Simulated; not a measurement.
**LiZn: computed properties**

Level of theory: DFT PBE, scalar-relativistic, plane waves, PAW.

Settings: cutoff 420 eV, Γ-centred mesh 12×12×12 on the computed 4-atom cell, Gaussian smearing of 0.10 eV; no spin polarisation.

The structure is relaxed at this level of theory with its symmetry kept. Whether it is the stable form of this composition wasn't checked.

Symmetry: Fd-3m, No. 227, cubic system. The conventional cell has a = 6.160 Å, b = 6.160 Å, c = 6.160 Å, α = 90.00°, β = 90.00°, γ = 90.00°. Around Li (site symmetry -43m) lie 4 Zn at 2.67 Å and 4 Li at 2.67 Å. Around Zn (site symmetry -43m) lie 4 Zn at 2.67 Å and 4 Li at 2.67 Å.

| Property | Result |
| --- | --- |
| Volume per atom | 14.61 Å³ |
| Formation energy from the elements' standard states (uncorrected) | -0.219 eV/atom |
| Kohn–Sham band gap | none (metal) |
| Density of states at the Fermi level | 1.26 states/eV per cell |
| Bulk modulus | 42 GPa |
| Its pressure derivative | 4.5 |
| Bader charges (e) | Li (2 in the cell) 0.82, Zn (2 in the cell) -0.82 |

Cost: 9 runs of about 1.8 core-minutes in all, on AMD EPYC 7R43 (Zen 3) (shared hosts).